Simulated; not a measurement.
What does this script print? It uses an electronic-structure code through its Python package.

`plan_ccl2f2.py`:
```python
'''What the engine would do for CCl2F2, without solving.'''

from dataclasses import replace
import warnings

import dft

warnings.simplefilter('ignore', dft.DeckWarning)

lattice = dft.Lattice.of(
    [5.351732, 0.0, 0.0],
    [2.675866, 5.303625, 0.0],
    [2.675866, 0.0, 7.962666],
)
sites = [
    ('C', [0.995174, 0.001164, 0.99427]),
    ('C', [0.737323, 0.504025, 0.504633]),
    ('Cl', [0.660649, 0.252247, 0.071416]),
    ('Cl', [0.971141, 0.740804, 0.92824]),
    ('Cl', [0.664536, 0.237081, 0.569887]),
    ('Cl', [0.46219, 0.753703, 0.432363]),
    ('F', [0.172482, 0.087361, 0.871206]),
    ('F', [0.123667, 0.914459, 0.12369]),
    ('F', [0.998838, 0.418049, 0.36837]),
    ('F', [0.785677, 0.587249, 0.62911]),
]
cell = dft.Crystal(lattice=lattice)
for symbol, position in sites:
    cell = cell.atom(symbol, position)

calculation = (
    cell.calculation()
    .initial_density(normalization='atom')
    .basis(380)
    .occupations('fermi_dirac', width=0.15)  # the run then minimises F = E - TS
    .functional('LDA')
    .kpoints(4, 3, 2)
    .pseudopotentials('paw')
)
for repeats in [(1, 1, 1), (2, 1, 1), (2, 2, 1)]:
    told = replace(calculation, crystal=cell.supercell(*repeats)).session().plan(dry_run=True).describe()
    print(repeats, 'bands', told.n_bands, 'plane waves', tuple(told.n_pw_range), 'k-points', len(told.kweights), 'grid', tuple(told.fft_dense), 'symmetry operations', told.n_sym_ops)
```

```console
$ python plan_ccl2f2.py
(1, 1, 1) bands 43 plane waves (3784, 3821) k-points 14 grid (36, 40, 54) symmetry operations 1
(2, 1, 1) bands 86 plane waves (7581, 7631) k-points 14 grid (72, 40, 54) symmetry operations 2
(2, 2, 1) bands 172 plane waves (15166, 15232) k-points 14 grid (72, 80, 54) symmetry operations 4
```

The structure comes from a database and needn't be a stable phase.

Cost: the run behind this (10 atoms in its input) took 1.3 s (wall time) on one thread of Arm Neoverse V1. The host was shared, and the program was a development build.
